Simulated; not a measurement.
**SrTl: one input, then a changed one**

The cell is COD entry 1540774, as deposited and not checked against the literature; nothing was relaxed. It is an old determination, and later ones may differ. The listed cell was then made from it by scaling, straining or moving an atom.

First run: DFT, PBE, all-electron LAPW, scalar-relativistic.

Command: `dft run input.yaml --threads 1 --pin off --max-ram 2048MiB --backend cpu --events-out ev --progress --plain --runs-dir out` The run took 15 s on 1 thread of Intel(R) Xeon(R) Platinum 8175M CPU @ 2.50GHz (Skylake/Cascade Lake) (shared host), peak memory 0.37 GiB.

```yaml
crystal:
  lattice:
    - [4.1110789, 0.0, 0.0]
    - [0.0, 4.1110789, 0.0]
    - [0.0, 0.0, 4.1110789]
  atoms:
    - { symbol: Sr, position: [0.0, 0.0, 0.0] }
    - { symbol: Tl, position: [0.5, 0.5, 0.5] }
kpoints:
  mp_grid: { grid: [8, 8, 8] }
scf:
  occupations: { method: fermi_dirac, width: 0.05 }
hamiltonian:
  xc: pbe
  pseudopotentials: { kind: all_electron, lapw: { basis_error: 0.0005 } }
output:
  forces: true
  stress: true
  eigenvalues: true
```

Result: converged; pressure -0.01 GPa; 8 SCF iterations.

No spin–orbit coupling, which matters for the heavy atoms here.

The input is then changed:

```diff
@@ -12,5 +12,5 @@
   occupations: { method: fermi_dirac, width: 0.05 }
 hamiltonian:
-  xc: pbe
+  xc: r2scan
   pseudopotentials: { kind: all_electron, lapw: { basis_error: 0.0005 } }
 output:
```

Question: Predict the outcome of the changed run.

Answer: It converged; pressure -0.97 GPa; 9 SCF iterations.

The results part of its log:

```
SCF 1 converged in 9 iterations: F = -637375.989348 eV  dr2 = 4.12e-9
SCF converged after 9 iterations
Free energy (F): -637375.989348 eV
Harris-Foulkes:  -637375.989348 eV  (|F-HF|=6.98e-9)
Internal energy: -637375.975733 eV  (E = F + TS)
E sigma→0 (E₀):  -637375.982540 eV
Entropy (-TS):   -0.013615 eV (-6.807 meV/atom)
Fermi energy:    11.237001 eV
--- Per-component energies (eV) ---
  E_band       = -4681.932435
  E_kinetic    = 721614.944490
  E_xc         = -13302.372001
  E_electrostatic = -1345688.548222  (all electrons and nuclei)
  E_smearing   = -0.013615  (= −TS)
  E_closure    = 0.000000  (closes the sum)
  Σ components = -637375.989348   (vs F -637375.989348, Δ=0.00e0)
  Basis errors (estimates in eV, not in F): energy 2.9e-4 per atom: plane waves 2.7e-4 (1.9e-4 summed), levels above the bands 7.9e-49, relativity 8.0e-7, radial functions 2.2e-5, core shells 3.9e-8; eigenvalues (radial functions only) 4.1e-6; not estimated: angular momenta, meshes, grids; target (lapw.basis_error) 5.0e-4; muffin-tin radii Sr 1.682 Å, Tl 1.879 Å
--- Forces (eV/Å), atoms counted from 1 ---
  atom   1  Sr     0.00000000     0.00000000     0.00000000
  atom   2  Tl     0.00000000    -0.00000000     0.00000000
  max |Σ_I F_I| component: 1.11e-31 eV/Å
--- Stress (GPa, compression-positive) ---
       -0.965413      -0.000000       0.000000
       -0.000000      -0.965413       0.000000
        0.000000       0.000000      -0.965413
  P = ⅓ Tr σ = -0.9654 GPa (-9.654 kbar)
--- Band table (eV; the first three rows and the last of 35) ---
  k-point 0: bands = ["-244.9403", "-244.9403", "-244.9403", "-118.0051", "-113.7487", "-113.7487", "-113.7480", "-113.7480", "-113.7480", "-100.0130", "-100.0106", "-100.0106", "-100.0106", "-100.0086", "-100.0086", "-100.0086", "-62.5890", "-62.5890", "-62.5890", "-26.0835", "-7.4135", "-7.4135", "-7.4135", "-0.6660", "-0.6660", "-0.5580", "-0.5580", "-0.5580", "3.1419", "12.7808", "12.7808", "14.0708", "14.0708", "14.0708", "15.8665", "16.5469", "16.5469"]
  k-point 1: bands = ["-244.9403", "-244.9403", "-244.9403", "-118.0051", "-113.7487", "-113.7487", "-113.7480", "-113.7480", "-113.7480", "-100.0130", "-100.0106", "-100.0106", "-100.0106", "-100.0086", "-100.0086", "-100.0086", "-62.5890", "-62.5890", "-62.5890", "-26.0823", "-7.4407", "-7.4118", "-7.4118", "-0.6639", "-0.6444", "-0.5619", "-0.5619", "-0.5570", "3.2907", "11.9265", "12.8374", "13.8617", "13.8617", "14.0320", "16.5494", "16.8517", "16.8517"]
  k-point 2: bands = ["-244.9403", "-244.9403", "-244.9403", "-118.0051", "-113.7487", "-113.7487", "-113.7480", "-113.7480", "-113.7480", "-100.0130", "-100.0106", "-100.0106", "-100.0106", "-100.0086", "-100.0086", "-100.0086", "-62.5891", "-62.5890", "-62.5890", "-26.0793", "-7.5054", "-7.4078", "-7.4078", "-0.6588", "-0.5927", "-0.5711", "-0.5711", "-0.5545", "3.7058", "10.3010", "12.9866", "13.4577", "13.4577", "14.7425", "16.5556", "17.6050", "17.6050"]
  k-point 34: bands = ["-244.9403", "-244.9403", "-244.9403", "-118.0051", "-113.7487", "-113.7487", "-113.7480", "-113.7480", "-113.7480", "-100.0130", "-100.0106", "-100.0106", "-100.0106", "-100.0086", "-100.0086", "-100.0086", "-62.5892", "-62.5892", "-62.5892", "-26.0589", "-7.5419", "-7.5419", "-7.5419", "-0.6193", "-0.6193", "-0.6193", "-0.4303", "-0.4303", "6.3052", "9.8219", "9.8219", "9.8219", "15.7388", "15.7388", "15.7388", "17.7498", "17.7498"]
```
